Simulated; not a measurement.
**Calculated with an electronic-structure code: MnFeAs, settings compared**

Run with:

```bash
dft run input.yaml --threads 1 --pin off --max-ram 2560MiB --backend cpu --events-out ev --progress --plain --runs-dir out
```

input.yaml:

```yaml
crystal:
  lattice:
    - [6.288098, 0.0, 0.0]
    - [-3.144049, 5.445656, 0.0]
    - [0.0, 0.0, 3.558202]
  atoms:
    - { symbol: Fe, position: [0.2557, 0.0, 0.0] }
    - { symbol: Fe, position: [0.7443, 0.7443, 0.0] }
    - { symbol: Fe, position: [0.0, 0.2557, 0.0] }
    - { symbol: As, position: [0.3333, 0.6667, 0.0] }
    - { symbol: As, position: [0.6667, 0.3333, 0.0] }
    - { symbol: As, position: [0.0, 0.0, 0.5] }
    - { symbol: Mn, position: [0.59, 0.0, 0.5] }
    - { symbol: Mn, position: [0.41, 0.41, 0.5] }
    - { symbol: Mn, position: [0.0, 0.59, 0.5] }
  symmetry: { tolerance: 0.0003 }
kpoints:
  mp_grid: { grid: [4, 4, 5], shift: [0, 0, 0] }
magnetization:
  spin_polarized: false
scf:
  occupations: { method: fermi_dirac, width: 0.1166 }
hamiltonian:
  pseudopotentials: { kind: paw }
  xc: r2scan
basis:
  ecutwfc: 500
output:
  forces: true
  stress: true
  eigenvalues: true
  write_density: true
  write_potential: true
  elf: true
  volumetric_format: npy
```

Origin of the cell: a database entry, scaled a little.

Output of this run (shortened):

```
SCF iter   1: F=—  HF=-39758.343326 eV  Δρ=3.03e-2  dr2=1.30e0  dr2_τ=2.21e-1
SCF iter   2: F=—  HF=-39759.855891 eV  Δρ=1.89e-1  dr2=5.28e1  dr2_τ=5.53e-1  defer=3  recentre
SCF iter   3: F=—  HF=-39758.687023 eV  Δρ=2.24e-2  dr2=6.84e-1  dr2_τ=7.31e-3  defer=3
SCF iter   4: F=—  HF=-39758.674238 eV  Δρ=7.90e-3  dr2=2.46e-2  dr2_τ=2.04e-3  defer=3
SCF iter   5: F=—  HF=-39758.676391 eV  Δρ=6.08e-3  dr2=1.22e-2  dr2_τ=1.43e-3  defer=3
[… 4 lines left out …]
SCF iter  10: F=—  HF=-39758.681298 eV  Δρ=3.81e-4  dr2=2.10e-4  dr2_τ=2.39e-6  defer=3
SCF iter  11: F=—  HF=-39758.681296 eV  Δρ=1.99e-4  dr2=6.00e-5  dr2_τ=5.81e-7  defer=3
SCF iter  12: F=—  HF=-39758.681295 eV  Δρ=4.94e-5  dr2=3.31e-6  dr2_τ=3.32e-8  defer=3
SCF iter  13: F=—  HF=-39758.681295 eV  Δρ=2.08e-5  dr2=6.14e-7  dr2_τ=5.93e-9  defer=3
SCF iter  14: F=-39758.681295 eV  HF=-39758.681295 eV  Δρ=8.97e-6  dr2=8.72e-8  dr2_τ=1.22e-9
SCF 1 converged in 14 iterations: F = -39758.681295 eV  dr2 = 8.72e-8
SCF converged after 14 iterations
Free energy (F): -39758.681295 eV
Harris-Foulkes:  -39758.681295 eV  (|F-HF|=4.19e-8)
Internal energy: -39757.942556 eV  (E = F + TS)
E sigma→0 (E₀):  -39758.311926 eV
Entropy (-TS):   -0.738739 eV (-82.082 meV/atom)
Fermi energy:    16.411100 eV
--- Per-component energies (eV) ---
  E_band       = -1954.122515
  E_kinetic    = 2289.630375
  E_local      = -16119.289115  (includes V_loc(G=0)·N_el)
  E_nonlocal   = -611.525572
  E_hartree    = 7453.149117
  E_xc         = -889.256576
  E_vxc        = -1239.596796  (∫ρ·V_xc dr)
  E_paw        = -13615.789943  (= ΣΔE_a)
  E_vpaw       = -1262.188755  (= ΣTr[D̂ρ^β])
  E_aug_tail   = 0.000716  (compensation charges beyond the density's cutoff)
  E_vtau       = 82.559120  (kinetic-family band-sum trace: ∫τ·v_τ [+ j·A + Jᵃ·Aᵃ] dr)
  E_ewald      = -18258.771781
  E_core_change = -6.089777  (= ΣΔE_core)
  E_smearing   = -0.738739  (= −TS)
  Σ components = -39758.681295   (vs F -39758.681295, Δ=0.00e0)
--- Forces (eV/Å), atoms counted from 1 ---
  atom   1  Fe     0.049372    -0.000000    -0.000000
[… 3 lines left out …]
  atom   5  As    -0.000000     0.000000     0.000000
  atom   6  As     0.000000     0.000000    -0.000000
  atom   7  Mn     0.411697     0.000000    -0.000000
  atom   8  Mn    -0.205849    -0.356540     0.000000
  atom   9  Mn    -0.205849     0.356540     0.000000
  max |Σ_I F_I| component: 5.55e-17 eV/Å
--- Stress (GPa, compression-positive) ---
      -28.031993       0.000000       0.000000
        0.000000     -28.031993       0.000000
        0.000000       0.000000     -12.085041
  P = ⅓ Tr σ = -22.7163 GPa (-227.163 kbar)
```

The same input was run again with these changes:

1. `scf.mixing.algorithm` default → msr1; `scf.mixing.beta` default → 0.9; `hamiltonian.hubbard` default → { sites: [{ species: Mn, l: d, u_eff: 2.0 }], double_counting: fll }
2. `magnetization` { spin_polarized: false } → { spin_polarized: true } (starts: flip); typed moments: none
3. `scf.occupations.method` fermi_dirac → cold; `scf.occupations.width` 0.1166 → 0.1

```csv
run,end,SCF iterations,P (GPa),max force component (eV/Å),moment (μB),ΔE(σ→0) (meV/atom)
base,converged,14,-22.72,0.412,–,0
1,converged,27,-17.49,0.492,–,–
2,converged,22,-2.38,0.050,15.37,-744.55
3,converged,15,-23.53,0.456,–,-4.59
```

Energies are compared only where functional, datasets, charge and starting cell are the same.

Caveats of the base run: no spin polarisation, so a magnetic state may lie lower; the k mesh is coarse if the cell is a metal.

Run 2: one start, so the magnetic state may not be the lowest; spin is on but no moment was typed.

The base run took 40 s on 1 thread of Intel(R) Xeon(R) Platinum 8259CL CPU @ 2.50GHz (Skylake/Cascade Lake), with other jobs on the host, peak memory 0.72 GiB, from the program's own first density.
